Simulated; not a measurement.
Runs of the program on TiPt. Symmetry: Pm-3m, No. 221, cubic system. The conventional cell has a = 3.192 Å, b = 3.192 Å, c = 3.192 Å, α = 90.00°, β = 90.00°, γ = 90.00°. Pt (site symmetry m-3m) is surrounded by 8 Ti at 2.76 Å. Ti (site symmetry m-3m) is surrounded by 8 Pt at 2.76 Å.

```csv
task,level,cell,cutoff (eV),points for each segment of the path,gap on the mesh (eV),pressure (GPa)
band structure,HSEsol,as given,420,4,none,-10.5
band structure,HSE03,as given,420,4,none,-5.6
relaxation of cell and atoms,HF,relaxed,420,-,none,0.0
single point,r2SCAN0,as given,500,-,none,(a)
single point,r2SCANh,as given,500,-,none,-5.9
```

Alike in all rows: potentials or basis built-in PAW; no spin polarisation; k mesh 4 × 4 × 4; smearing fermi-dirac 0.05 eV; the mesh is coarse, so values aren't converged.

Q: Fill in the values left out.

A: (a) -8.0.

Caveats: all runs use coarse meshes; the PAW data sets come from PBE, with cores solved anew for the run's functional, which leaves a small shift of forces and pressure; the thresholds are loose for stress (some runs); spin-orbit coupling is left out, which moves the levels of the heavy elements (some runs); the plane-wave basis is chosen anew once the cell has moved, so the energies of steps on either side of that aren't comparable (some runs).

A k mesh can miss the band edges, and the runs leave out spin-orbit coupling on Pt.

A gap of «none» marks a metal or a gap under the smearing width.

Wall-clock times with 2 atoms in the input: r2SCAN0 single point, 15 s; HSEsol band structure, 17 s; HSE03 band structure, 20 s; HF cell relaxation, 47 s; r2SCANh single point, 87 s. They ran on one NVIDIA H100 GPU, with 2 threads of AMD EPYC 7R13 (Zen 3). The times give a sense of scale, and aren't a controlled comparison. The hosts were shared, and the program was a development build.
